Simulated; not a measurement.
Here is a calculation.

input.yaml

```yaml
crystal:
  lattice:
    - [3.45811539, 0.0, 0.0]
    - [0.0, 3.45811539, 0.0]
    - [0.0, 0.0, 3.45811539]
  atoms:
    - { symbol: "Y", position: [0.0, 0.0, 0.0] }
    - { symbol: Cu, position: [0.5, 0.5, 0.5] }
kpoints:
  mp_grid: { grid: [6, 6, 6] }
scf:
  occupations: { method: fermi_dirac, width: 0.05 }
hamiltonian:
  xc: pbesol
  pseudopotentials: { kind: all_electron, lapw: { basis_error: 0.001 } }
magnetization:
  noncollinear: true
  spin_orbit: true
output:
  forces: true
  stress: true
relax:
  f_tol: 0.005
  max_steps: 60
  cell: {}
```

Potentials or basis: all-electron LAPW, relativistic spinors.

Command:

```bash
$ dft run input.yaml --threads 1 --pin off --max-ram 3072MiB --backend cpu --events-out ev --progress --plain --runs-dir out
```

Task: Predict the space group after relaxing (to 0.05 Å).

Result: Pm-3m (No. 221).

Task: Predict the relaxed volume.

Result: 20.14 Å³/atom.

Task: Predict the relaxed cell.

Result: a = 3.428 Å, b = 3.428 Å, c = 3.428 Å, α = 90.00°, β = 90.00°, γ = 90.00°.

The path:
```csv
step,energy change (eV),largest force (eV/Å),volume (Å³)
1,0.0000,0.0000,41.35
2,-0.0038,0.0000,39.60
3,-0.0067,0.0000,40.31
4,-0.0067,0.0000,40.28
5,-0.0067,0.0000,40.28
```

Caveat: the k mesh is thin for a metal, which can move the energy by tens of meV per atom.

The PBEsol cell relaxation with spin-orbit coupling behind this (2 atoms in its input) took 2.9 min of wall time on one thread of Arm Neoverse V1, with a peak memory of 0.42 GiB. The host was shared, and the program was a development build.
